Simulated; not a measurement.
Hf$_{2}$S: a faulty run and its cure

Intended: Hf$_{2}$S, r2SCAN, plane waves and PAW. The input:

```yaml
crystal:
  lattice:
    - [3.3742737662, 0.0, 0.0]
    - [-1.6871368831, 2.9222068008, 0.0]
    - [0.0, 0.0, 11.71740703]
  atoms:
    - { symbol: Hf, position: [0.6778988706, 0.3414937414, 0.8998521734] }
    - { symbol: Hf, position: [0.275108346, 0.6651409164, 0.3939319152] }
    - { symbol: Hf, position: [0.7586061123, 0.389519775, 0.5909444488] }
    - { symbol: Hf, position: [0.3187982843, 0.671156299, 0.1024850446] }
    - { symbol: S, position: [-0.1487416896, -0.1593158223, 0.7488287696] }
    - { symbol: S, position: [-0.0162067437, -0.0583366406, 0.2641724761] }
basis:
  ecutwfc: 500
kpoints:
  mp_grid: { grid: [6, 6, 2] }
hamiltonian:
  xc: r2scan
scf:
  occupations: { method: gaussian, width: 0.1 }
output:
  forces: true
  stress: true
  eigenvalues: true
relax:
  adjacent_minimum: "off"
  f_tol: 0.005
  max_steps: 3
  cell: { stress_tol: 0.05 }
```

Command:

```bash
dft run input.yaml --threads 1 --pin off --max-ram 2560MiB --backend cpu --events-out ev --progress --plain --runs-dir out
```

Output, shortened (HF is the Harris–Foulkes energy, dr2 the density residual in eV):

```text
Initial density: superposition of atomic densities, corrected by the library's trained network
SCF iter   1: HF=-64748.604708 eV  Δρ=1.00e-2  dr2=1.26e-1  dr2_τ=1.25e-1
SCF iter   2: HF=-64748.701456 eV  Δρ=6.04e-3  dr2=5.01e-2  dr2_τ=4.52e-3
SCF iter   3: HF=-64748.701880 eV  Δρ=4.51e-3  dr2=3.22e-2  dr2_τ=7.47e-4
SCF iter   4: HF=-64748.705272 eV  Δρ=1.55e-3  dr2=6.32e-3  dr2_τ=1.91e-4
   ...
SCF 1 converged in 10 iterations: F = -64748.705169 eV  dr2 = 8.13e-8
relax step   1: F+E_penalty+E_count = -64748.70516914 eV  Δ(F+E_penalty+E_count) = +0.000e0 eV  max|allowed force component| = 4.161e0 eV/Å  Δτ_max = 0.0000 Å  P = +8.259 GPa  Ω = 115.537 Å³  (10 SCF iters, dr2 threshold 1.00e-7 eV, accepted)
Crystal: 6 atoms, lattice volume = 117.151 Å³
Basis set: ecut = 500 eV, 2975 PW (Γ), exchange–correlation on 100×100×360 points (64 copies of the dense FFT grid, shifted against one another)
Initial density: handed on by an earlier stage of this run
SCF 2 converged in 10 iterations: F = -64750.358464 eV  dr2 = 3.11e-7
relax step   2: F+E_penalty+E_count = -64750.35846380 eV  Δ(F+E_penalty+E_count) = -1.653e0 eV  max|allowed force component| = 1.763e0 eV/Å  Δτ_max = 0.1948 Å  P = +0.664 GPa  Ω = 117.151 Å³  energy of the carried Pulay correction = -1.916e-4 eV  (10 SCF iters, dr2 threshold 6.00e-7 eV, accepted)
Crystal: 6 atoms, lattice volume = 115.936 Å³
Basis set: ecut = 500 eV, 2945 PW (Γ), exchange–correlation on 100×100×360 points (64 copies of the dense FFT grid, shifted against one another)
eigensolver tolerance schedule calibrated: the retry pair's looser diagonalisation under-reported the residual by θ = 0.11 (0.12/decade); ethr = c·dr2/N_el runs at the constant in force after the calibration composes with the one it found (an armed cap, an earlier calibration), c = 7.5e-2
SCF iter  14: HF=-64750.844128 eV  Δρ=5.00e-7  dr2=4.76e-10  dr2_τ=2.13e-11
SCF iter  15: HF=-64750.844128 eV  Δρ=2.19e-7  dr2=1.48e-10  dr2_τ=8.64e-12
SCF iter  16: F=-64750.844128 eV  HF=-64750.844128 eV  Δρ=1.02e-7  dr2=4.53e-11  dr2_τ=1.19e-12
SCF 3 converged in 16 iterations: F = -64750.844128 eV  dr2 = 4.53e-11
relax step   3: F+E_penalty+E_count = -64750.84412838 eV  Δ(F+E_penalty+E_count) = -4.857e-1 eV  max|allowed force component| = 5.400e-1 eV/Å  Δτ_max = 0.1948 Å  P = +0.569 GPa  Ω = 115.936 Å³  energy of the carried Pulay correction = -4.755e-5 eV  (16 SCF iters, accepted)
Step failed. What follows is not a result of the run: it is the report of the last solve that finished, which converged after 16 SCF iterations.
Free energy (F): -64750.844128 eV
E sigma→0 (E₀):  -64750.837418 eV
Entropy (-TS):   -0.013421 eV (-2.237 meV/atom)
Fermi energy:    18.415961 eV
--- Forces (eV/Å), atoms counted from 1 ---
  atom   1  Hf    -0.10526827    -0.07300998     0.14761816
  atom   2  Hf     0.14011804    -0.28080544     0.21732409
  atom   3  Hf    -0.34247505    -0.17037881     0.11517930
  atom   4  Hf    -0.10418311    -0.07592071    -0.12301810
  atom   5  S      0.54004560     0.46677108    -0.20810934
  atom   6  S     -0.12823659     0.13334584    -0.14899448
--- Stress (GPa, compression-positive) ---
        0.080550      -0.982787       1.400319
       -0.982787       1.164180       0.171210
        1.400319       0.171210       0.405217
  P = ⅓ Tr σ = 0.5500 GPa (5.500 kbar)
```

Problem. Which fault does the input hold?
A. Starting moments far too small
B. A smearing wider than the gap allows
C. A relaxation cut at too few steps
D. A smearing that washes the moments out
E. A Hubbard U on a species that isn't in the cell

Solution. C. Forces or stress still stood over their tolerances at the last step allowed. The cure is more steps.

Mended input, as a difference:

```diff
 relax:
-  max_steps: 3
+  max_steps: 100
```

Result of the mended run: no gap, a pressure of 0.00 GPa.

The mended run took 4.5 min on 1 thread of Intel(R) Xeon(R) 6975P-C (Granite Rapids), on a shared host, peak memory 0.76 GiB.